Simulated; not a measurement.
# AlGaN2 (P3m1) in the unnamed code: settings compared

One crystal, AlGaN2, is run at these levels: HSE06, PBE0; tasks: relaxation of cell and atoms.

Everything below comes from runs of the unnamed code. Logs are shortened: lines on timing, memory, paths and dates and some standing lists are left out, and cuts for length are marked.

## 1. The crystal as given

The structure is trigonal, space group P3m1 (No. 156). Conventional cell: a = 3.145 Å, b = 3.145 Å, c = 5.097 Å, α = 90.00°, β = 90.00°, γ = 120.00°. Ga (site symmetry 3m) has 4 N at 1.93 to 1.96 Å as nearest neighbours. Al (site symmetry 3m) is surrounded by 4 N at 1.89 to 1.90 Å. N (site symmetry 3m) is surrounded by 1 Al at 1.89 Å and 3 Ga at 1.93 Å. N (site symmetry 3m) is surrounded by 3 Al at 1.90 Å and 1 Ga at 1.96 Å.

The cell comes from a database or a generator and needn't be the stable form of this composition.

## 2. Relaxation of cell and atoms, HSE06

File input:

```
crystal:
  lattice:
    - [3.1452826441, 0.0, 0.0]
    - [-1.572641322, 2.7238946718, 0.0]
    - [0.0, 0.0, 5.09689373]
  atoms:
    - { symbol: Ga, position: [0.6666666667, 0.3333333333, 0.49717421] }
    - { symbol: Al, position: [0.0, 0.0, 0.99926377] }
    - { symbol: "N", position: [0.0, 0.0, 0.62815839] }
    - { symbol: "N", position: [0.6666666667, 0.3333333333, 0.11180364] }
hamiltonian:
  xc: hse06
  pseudopotentials: { kind: paw }
kpoints:
  mp_grid: { grid: [6, 6, 4] }
scf:
  occupations: { method: fermi_dirac, width: 0.05 }
output:
  forces: true
  stress: true
  eigenvalues: true
relax:
  f_tol: 0.01
  max_steps: 40
  cell: { stress_tol: 0.05 }
```

Potentials or basis: unnamed-code PAW.

The log of the run:

```text
GPUs: using 1 of 1 available (devices: 1).
Engine: dft, x86_64-unknown-linux-gnu
Pseudopotentials: kind: paw
Pseudopotential: Ga, paw, valence charge 13, recommended cutoff 420 eV (normal), Ga.paw
Pseudopotential: Al, paw, valence charge 3, recommended cutoff 420 eV (normal), Al.paw
Pseudopotential: N, paw, valence charge 5, recommended cutoff 420 eV (normal), N.paw
Functional definition: HSE06
  parameter a = 0.25
  parameter omega = 0.11/bohr
  exchange = pbe_x - a*pbe_x_sr(omega) + a*exact_x_sr(omega)
  correlation = pbe_c
device memory: the entry about to start is reckoned to put 0.5 GiB on a device that reports 51.5 GiB free (of which the cap on the GPU budget leaves the run 18.0 GiB)
GPU FFT provider: cuFFT
GPU libraries: cuBLAS 13.8.2, cuFFT 12.4.0, cuSOLVER 12.3.4
Crystal: 4 atoms, lattice volume = 43.667 Å³
Basis set: ecut = 420 eV, 845 PW (Γ), exchange–correlation on 48×48×72 points (8 copies of the dense FFT grid, shifted against one another)
Bands: 17, of which v1, the nominal top of the filled ones, is band 13 counted from 1 (12 counted from 0)
Symmetry: 6 space group operations
Space group: P3m1 (ITA 156), of the structure as read, at distance tolerance 3.5e-5 Å
k-points: 24 of 144 (time reversal used)
Non-local potential: Ga, projectors of the file, l = 0: 2, l = 1: 2, l = 2: 3, l = 3: 1
Non-local potential: Al, projectors of the file, l = 0: 2, l = 1: 2, l = 2: 1
Non-local potential: N, projectors of the file, l = 0: 2, l = 1: 2, l = 2: 1
PAW form: soft (Blöchl's): semilocal exchange-correlation on the pseudo side does not see the compensation charge
PAW frozen core: Ga, regenerated for the run's functional, and the local potential with it (the file was generated under x = pbe(κ = 0.804, μ = 0.2195149727645171), c = pbe(β = 0.06672455060314922))
PAW frozen core: Al, regenerated for the run's functional, and the local potential with it (the file was generated under x = pbe(κ = 0.804, μ = 0.2195149727645171), c = pbe(β = 0.06672455060314922))
PAW frozen core: N, regenerated for the run's functional, and the local potential with it (the file was generated under x = pbe(κ = 0.804, μ = 0.2195149727645171), c = pbe(β = 0.06672455060314922))
PAW one-centre angular grid: Ga, 590 points (default); XC on 64 Gauss nodes
PAW one-centre angular grid: Al, 110 points (default); XC on 64 Gauss nodes
PAW one-centre angular grid: N, 110 points (default); XC on 64 Gauss nodes
Initial density: superposition of atomic densities (neutral atoms: chi_scale 0, normalization atom), corrected by the library's trained network
Initial wavefunctions: pseudopotential atomic-orbital guess
GPU buffer pool allocated for 20736 grid points (all kernels)
GPU transforms: local potential and band sums: pruned to the plane-wave sphere, on 24×24×36
Functional: x = pbe(κ = 0.804, μ = 0.2195149727645171), c = pbe(β = 0.06672455060314922), warm-up for x = pbe(κ = 0.804, μ = 0.2195149727645171) + 0.25 (exact − pbe) at short range (hse, ω = 0.20786987370883472 Å⁻¹), c = pbe(β = 0.06672455060314922); HSE06 as pw.x's `hse` composes it (authors' and Libxc's form: `xc: wpbeh`)
SCF iter   1: F=—  HF=-5092.115098 eV  |F-HF|=—  |Δ(HF+E_count)|=         —  Δρ=1.82e-3  dr2=3.59e-3  ethr=1.77e-3  ⟨swp⟩=9.8  Hψ=2062  notcnv=0
preconditioner: auto → none  [insulator: Δε(μ)=2.891 eV  Ē_g=15.662 eV  σ=0.050 eV  W_gap=1.00  n_scr=10 (ndim 8)  ℏωp=28.7 eV  f_vac=0.000  D(μ)=0.00/eV (n_scr^D=0)]
SCF iter   2: F=—  HF=-5092.114857 eV  |F-HF|=—  |Δ(HF+E_count)|=   2.41e-4  Δρ=8.63e-4  dr2=4.89e-4  ethr=1.38e-5  ⟨swp⟩=5.6  Hψ=1275  notcnv=0  defer=4
iter 3 solved again at ethr=1.77e-7 eV; its pass at ethr=1.88e-6 eV (dr2=4.60e-5 eV) is discarded
SCF iter   3: F=—  HF=-5092.114816 eV  |F-HF|=—  |Δ(HF+E_count)|=   4.06e-5  Δρ=2.78e-4  dr2=4.65e-5  ethr=1.77e-7  ⟨swp⟩=2.6  Hψ=1702  notcnv=0
SCF iter   4: F=—  HF=-5092.114808 eV  |F-HF|=—  |Δ(HF+E_count)|=   8.22e-6  Δρ=1.29e-4  dr2=3.08e-6  ethr=1.77e-7  ⟨swp⟩=3.1  Hψ=987  notcnv=0
SCF iter   5: F=—  HF=-5092.114810 eV  |F-HF|=—  |Δ(HF+E_count)|=   1.87e-6  Δρ=3.44e-5  dr2=2.86e-7  ethr=1.18e-8  ⟨swp⟩=3.2  Hψ=889  notcnv=0
SCF iter   6: F=—  HF=-5092.114810 eV  |F-HF|=—  |Δ(HF+E_count)|=   1.71e-7  Δρ=8.94e-6  dr2=2.47e-8  ethr=1.10e-9  ⟨swp⟩=3.9  Hψ=1014  notcnv=0
SCF iter   7: F=—  HF=-5092.114810 eV  |F-HF|=—  |Δ(HF+E_count)|=   3.01e-9  Δρ=2.05e-6  dr2=1.06e-9  ethr=9.52e-11  ⟨swp⟩=3.0  Hψ=850  notcnv=0
SCF iter   8: F=—  HF=-5092.114810 eV  |F-HF|=—  |Δ(HF+E_count)|=   1.54e-9  Δρ=8.14e-7  dr2=4.36e-10  ethr=4.09e-12  ⟨swp⟩=4.0  Hψ=1168  notcnv=0
SCF iter   9: F=-5092.114810 eV  HF=-5092.114810 eV  |F-HF|=9.09e-12  |Δ(HF+E_count)|=  2.04e-10  Δρ=2.53e-7  dr2=2.27e-11  ethr=1.68e-12  ⟨swp⟩=4.0  Hψ=1070  notcnv=0
SCF 1 converged in 9 iterations: F = -5092.114810 eV  dr2 = 2.27e-11
[... 201 lines left out ...]
SCF iter   3: F=—  HF=-5093.088762 eV  |F-HF|=—  |Δ(HF+E_count)|=   6.58e-9  Δρ=4.10e-6  dr2=5.56e-9  ethr=4.39e-11  ⟨swp⟩=3.1  Hψ=845  notcnv=0  defer=1
SCF iter   4: F=—  HF=-5093.088762 eV  |F-HF|=—  |Δ(HF+E_count)|=   2.68e-7  Δρ=3.82e-6  dr2=4.45e-9  ethr=5.08e-12  ⟨swp⟩=5.6  Hψ=1570  notcnv=0  defer=41
iter 5 solved again at ethr=1.00e-12 eV; its pass at ethr=5.08e-12 eV (dr2=6.94e-11 eV) is discarded
SCF iter   5: F=-5093.088762 eV  HF=-5093.088762 eV  |F-HF|=1.46e-11  |Δ(HF+E_count)|=   4.78e-9  Δρ=5.83e-7  dr2=7.13e-11  ethr=1.00e-12  ⟨swp⟩=2.0  Hψ=2148  notcnv=0
SCF 13 stopped early in 5 iterations: F = -5093.088762 eV  dr2 = 7.13e-11
  Residual-converged pass: ⟨swp⟩=2.0  Hψ=660  notcnv=0  max |occ|·‖R‖ = 1.8e-7 eV (tolerance 2.1e-7 eV)  dr2=7.09e-11  dr2_onsite=1.13e-11  max |Δocc| = 0.0e0
hybrid outer 1: dexx = +2.794e-7 eV, tail = 9.55e-10 eV
GPU FFT provider: cuFFT
GPU libraries: cuBLAS 13.8.2, cuFFT 12.4.0, cuSOLVER 12.3.4
GPU buffer pool allocated for 20736 grid points (all kernels)
GPU transforms: local potential and band sums: pruned to the plane-wave sphere, on 24×24×36
Exchange kernel: α = 0.2500, screened, ω = 0.2079 Å⁻¹, Wigner–Seitz truncation, v(0) = 1043.7359 eV·Å³, q-mesh 6×6×4, nearest image of the exchange supercell L = 18.86 Å, pair-density grid 15×15×24, without the augmentation charges, whose exchange is taken in its separable form by FFT convolution over the k-point mesh (sized by the pseudopotential files, 20×20×36 at the most), smooth part of the exact exchange by density-matrix convolution in up to 2.69 GiB of GPU memory as planned if the GPU has room (build and FFT work areas not counted)
Frozen-core exchange: fock
SCF iter   1: F=—  HF=-5093.088762 eV  |F-HF|=—  |Δ(HF+E_count)|=         —  Δρ=4.85e-7  dr2=5.81e-11  ethr=1.84e-11  ⟨swp⟩=11.8  Hψ=1368  notcnv=0
preconditioner: auto → none  [insulator: Δε(μ)=4.238 eV  Ē_g=18.307 eV  σ=0.050 eV  W_gap=1.00  n_scr=10 (ndim 8)  ℏωp=28.7 eV  f_vac=0.000  D(μ)=0.00/eV (n_scr^D=0)]
SCF iter   2: F=-5093.088762 eV  HF=-5093.088762 eV  |F-HF|=5.46e-12  |Δ(HF+E_count)|=  9.09e-12  Δρ=2.06e-7  dr2=4.72e-12  ethr=1.00e-12  ⟨swp⟩=3.5  Hψ=921  notcnv=0
SCF 14 converged in 2 iterations: F = -5093.088762 eV  dr2 = 4.72e-12
  Residual-converged pass: ⟨swp⟩=3.0  Hψ=978  notcnv=0  max |occ|·‖R‖ = 1.2e-7 eV (tolerance 1.3e-7 eV)  dr2=4.80e-12  dr2_onsite=1.04e-12  max |Δocc| = 0.0e0
hybrid outer 2: dexx = +1.248e-11 eV, tail = 1.19e-11 eV, Δε = 1.77e-5 eV (about 2.64e-6 eV left of the loop's levels), ΔF = 3.72e-6 eV/Å (tail 4.56e-5)
relax step   5: F+E_penalty+E_count = -5093.08876229 eV  Δ(F+E_penalty+E_count) = +3.560e-4 eV  max|allowed force component| = 5.693e-3 eV/Å  Δτ_max = 0.0000 Å  P = -0.008 GPa  Ω = 43.513 Å³  stress off target by 2.30e-2 GPa  SCF on the basis re-selected at this cell (its energy is not comparable with the rows above)  (7 SCF iters)
basis re-selected at this cell: Δ(F+E_penalty+E_count) = +3.560e-4 eV, ΔP = -0.014 GPa vs the last step (what re-selecting the basis moved, of the pressure what is left beyond the Pulay correction that the steps carried, after the strain that the cell walked since its last selection, with what the two solves' SCF thresholds leave and, on support functions, any second-order correction that the steps lacked; it is no measure of the basis error at this ecutwfc). This SCF's stress stands 2.30e-2 GPa from its target on what of the cell is left free (relax.cell.stress_tol is 5.00e-2 GPa) and its largest allowed force component is 5.69e-3 eV/Å (relax.f_tol is 1.00e-2 eV/Å): within both
hybrid SCF converged: 2 outer / 7 inner (+0 warm-up), last move |dexx| = 1.25e-11 eV, tail = 1.19e-11 eV
Stability not checked: this state was not tested for a lower state beside it, because the functional holds exact exchange (a hybrid, or Hartree-Fock), whose exchange loop this test does not read (fock_operator; see scf.lower_state_search)
Free energy (F): -5093.088762 eV
Frozen-core exchange: fock
Harris-Foulkes:  -5093.088762 eV  (|F-HF|=5.46e-12)
Internal energy: -5093.088762 eV  (E = F + TS)
E sigma→0 (E₀):  -5093.088762 eV
Fermi energy:    9.865095 eV
--- Per-component energies (eV) ---
  E_band       = -48.918361
  E_kinetic    = 407.108359
  E_local      = -2559.947137  (includes V_loc(G=0)·N_el)
  E_nonlocal   = 529.096504
  E_hartree    = 1168.605043
  E_xc         = -186.313166
  E_vxc        = -194.286122  (∫ρ·V_xc dr)
  E_exx        = -79.989882  (= α·E_x^exact, valence–valence)
  E_paw        = -2682.603014  (= ΣΔE_a)
  E_vpaw       = -408.120428  (= ΣTr[D̂ρ^β])
  E_aug_tail   = 0.000138  (compensation charges beyond the density's cutoff)
  E_ewald      = -1689.068710
  E_core_change = 0.023105  (= ΣΔE_core)
  E_smearing   = -0.000000  (= −TS)
  E_closure    = -0.000000  (closes the sum)
  Σ components = -5093.088762   (vs F -5093.088762, Δ=9.09e-13)
--- Forces (eV/Å), atoms counted from 1 ---
  atom   1  Ga    -0.00000000    -0.00000000     0.00320359
  atom   2  Al     0.00000000     0.00000000     0.00569913
  atom   3  N     -0.00000000     0.00000000    -0.00396762
  atom   4  N      0.00000000    -0.00000000    -0.00491074
  max |Σ_I F_I| component: 2.44e-5 eV/Å
--- Stress (GPa, compression-positive) ---
       -0.022989       0.000000      -0.000000
        0.000000      -0.022989      -0.000000
       -0.000000       0.000000       0.021599
  P = ⅓ Tr σ = -0.0081 GPa (-0.081 kbar)
--- Band table (eV; the first three rows and the last of 24) ---
  k-point 0: bands = ["-9.4673", "-8.5034", "-7.6266", "-7.6266", "-7.3545", "-7.3545", "-6.1267", "0.6214", "6.4956", "6.4956", "7.6135", "7.7210", "7.7210", "11.9593", "14.7286", "19.2578", "19.8942"]
  k-point 1: bands = ["-9.2954", "-8.4907", "-7.6266", "-7.6266", "-7.3551", "-7.3551", "-6.5932", "1.5732", "6.2864", "6.5887", "6.5887", "7.6191", "7.6191", "13.0147", "14.8551", "18.8359", "19.8495"]
  k-point 2: bands = ["-9.0793", "-8.4593", "-7.6267", "-7.6267", "-7.3557", "-7.3557", "-7.0836", "3.2533", "4.3884", "6.7054", "6.7054", "7.4937", "7.4937", "14.1431", "14.8268", "18.3675", "19.0462"]
  k-point 23: bands = ["-8.7249", "-7.8798", "-7.5278", "-7.4222", "-7.3798", "-6.2110", "-5.1854", "1.2384", "2.3174", "3.2207", "3.4424", "6.2908", "6.5887", "15.8800", "16.1134", "16.4546", "16.8562"]
--- Relaxed structure (4 steps of the walk, 4 accepted, 1 SCFs on fresh bases) ---
  F+E_penalty+E_count = -5093.08876229 eV   max|allowed force component| = 5.693e-3 eV/Å   (the final SCF, on the basis selected at the relaxed cell)
  cell:  # Å, volume = 43.5126 Å³
    - [3.14360358017738, -2.8852156419822372e-11, 1.8348914004243747e-33]
    - [-1.5718017900637036, 2.7224405598757486, 9.19907891705183e-34]
    - [2.9734200491715646e-33, 3.4380169318546225e-33, 5.08427003324457]
  atoms:
    - { symbol: Ga, position: [0.6666666666666667, 0.33333333333333337, 0.49781428766572705] }
    - { symbol: Al, position: [-2.775557561562892e-17, -1.2609059752397484e-33, 0.9992050373383983] }
    - { symbol: N, position: [-2.775557561562892e-17, -1.826546038833734e-33, 0.627169039232614] }
    - { symbol: N, position: [0.6666666666666667, 0.33333333333333337, 0.11221164576326073] }
```

Run time: 63 s. Hardware: 1 × NVIDIA H100 80GB HBM3 with 2 threads of AMD EPYC 7R13 (Zen 3), shared host; peak memory 2.4 GiB.

What came out:

| Quantity | Value |
| --- | --- |
| Free energy | -5093.0888 eV |
| Relaxed volume | 10.88 Å³/atom |
| Relaxed cell | a = 3.144 Å, b = 3.144 Å, c = 5.084 Å, α = 90.00°, β = 90.00°, γ = 120.00° |
| Space group after relaxing (to 0.05 Å) | P3m1 (No. 156) |
| Energy gained by relaxing | 0.2 meV/atom |
| Ionic steps | 5 |
| Pressure after relaxing | 0.0 GPa |
| Largest force after relaxing | 0.006 eV/Å |
| Band gap on the k mesh | 4.24 eV, direct |

Forces on the atoms (eV/Å):
```
Ga   0.000  0.000  0.003
Al   0.000  0.000  0.006
N    0.000  0.000 -0.004
N    0.000  0.000 -0.005
```

Step by step:
```tsv
step	energy change (eV)	largest force (eV/Å)	volume (Å³)
1	0.0000	0.1194	43.67
2	-0.0011	0.0405	43.57
3	-0.0013	0.0140	43.52
4	-0.0013	0.0056	43.51
5	-0.0010	0.0057	43.51
```

Final structure:
```yaml
crystal:
  lattice:
    - [3.14360, 0.00000, 0.00000]
    - [-1.57180, 2.72244, 0.00000]
    - [0.00000, 0.00000, 5.08427]
  atoms:
    - { symbol: Ga, position: [0.66667, 0.33333, 0.49781] }
    - { symbol: Al, position: [0.00000, 0.00000, 0.99921] }
    - { symbol: N, position: [0.00000, 0.00000, 0.62717] }
    - { symbol: N, position: [0.66667, 0.33333, 0.11221] }
```

Levels at points of the mesh, in eV from the valence-band top:
```tsv
k point	band 9	band 10	band 11	band 12	band 13	band 14	band 15	band 16	band 17
(0.00, 0.00, 0.00)	-1.23	-1.23	-0.11	0.00	0.00	4.24	7.01	11.54	12.17
(0.00, 0.00, -0.50)	-3.33	-1.02	-1.02	-0.23	-0.23	6.42	7.11	10.65	11.33
(0.00, -0.50, 0.00)	-5.03	-4.14	-2.68	-2.22	-0.95	6.57	7.22	8.37	11.56
(0.00, -0.50, -0.50)	-6.21	-2.10	-2.01	-1.78	-1.51	5.88	6.40	9.42	10.56
```

Caveat: the plane-wave basis is chosen anew once the cell has moved, so the energies of steps on either side of that aren't comparable; the pressure holds a Pulay correction of +0.4 GPa for the finite cutoff; the PAW data sets come from PBE, with cores solved anew for the run's functional, which leaves a small shift of forces and pressure.

## 3. Relaxation of cell and atoms, PBE0

Edit input of step 2 so:

```diff
@@ -11,3 +11,3 @@
 hamiltonian:
-  xc: hse06
+  xc: pbe0
   pseudopotentials: { kind: paw }
```

Potentials or basis: unnamed-code PAW.

Wall time 95 s (1 × NVIDIA H100 80GB HBM3 with 2 threads of AMD EPYC 7R13 (Zen 3), shared host); peak memory 2.4 GiB.

The run converged. Its results:

```yaml
Free_energy: -5093.4282 eV
Relaxed_volume: 10.87 Å³/atom
Relaxed_cell: a = 3.143 Å, b = 3.143 Å, c = 5.084 Å, α = 90.00°, β = 90.00°, γ = 120.00°
Space_group_after_relaxing_to_0.05_Å: P3m1 (No. 156)
Energy_gained_by_relaxing: 0.3 meV/atom
Ionic_steps: 5
Pressure_after_relaxing: 0.0 GPa
Largest_force_after_relaxing: 0.005 eV/Å
Band_gap_on_the_k_mesh: 4.95 eV, direct
```

Forces on the atoms (eV/Å):
```
Ga   0.000  0.000  0.003
Al   0.000  0.000  0.005
N    0.000  0.000 -0.004
N    0.000  0.000 -0.005
```

Step by step:
| step | energy change (eV) | largest force (eV/Å) | volume (Å³) |
| --- | --- | --- | --- |
| 1 | 0.0000 | 0.1219 | 43.67 |
| 2 | -0.0012 | 0.0404 | 43.56 |
| 3 | -0.0015 | 0.0133 | 43.50 |
| 4 | -0.0015 | 0.0051 | 43.49 |
| 5 | -0.0011 | 0.0052 | 43.49 |

Final structure:
```
Ga Al N
1.0
     3.14299    0.00000    0.00000
    -1.57150    2.72191    0.00000
     0.00000    0.00000    5.08358
Ga Al N
1 1 2
Direct
  0.66667 0.33333 0.49780
  0.00000 0.00000 0.99920
  0.00000 0.00000 0.62716
  0.66667 0.33333 0.11224
```

Levels at points of the mesh, in eV from the valence-band top:
| k point | band 10 | band 11 | band 12 | band 13 | band 14 | band 15 | band 16 | band 17 |
| --- | --- | --- | --- | --- | --- | --- | --- | --- |
| (0.00, 0.00, 0.00) | -1.24 | -0.11 | 0.00 | 0.00 | 4.95 | 7.75 | 12.31 | 12.94 |
| (0.00, 0.00, -0.50) | -1.03 | -1.03 | -0.23 | -0.23 | 7.17 | 7.86 | 11.41 | 12.09 |
| (0.00, -0.50, 0.00) | -4.18 | -2.70 | -2.24 | -0.96 | 7.31 | 7.97 | 9.13 | 12.33 |
| (0.00, -0.50, -0.50) | -2.12 | -2.03 | -1.79 | -1.52 | 6.62 | 7.14 | 10.17 | 11.32 |

Caveat: the plane-wave basis is chosen anew once the cell has moved, so the energies of steps on either side of that aren't comparable; the pressure holds a Pulay correction of +0.4 GPa for the finite cutoff; the PAW data sets come from PBE, with cores solved anew for the run's functional, which leaves a small shift of forces and pressure.
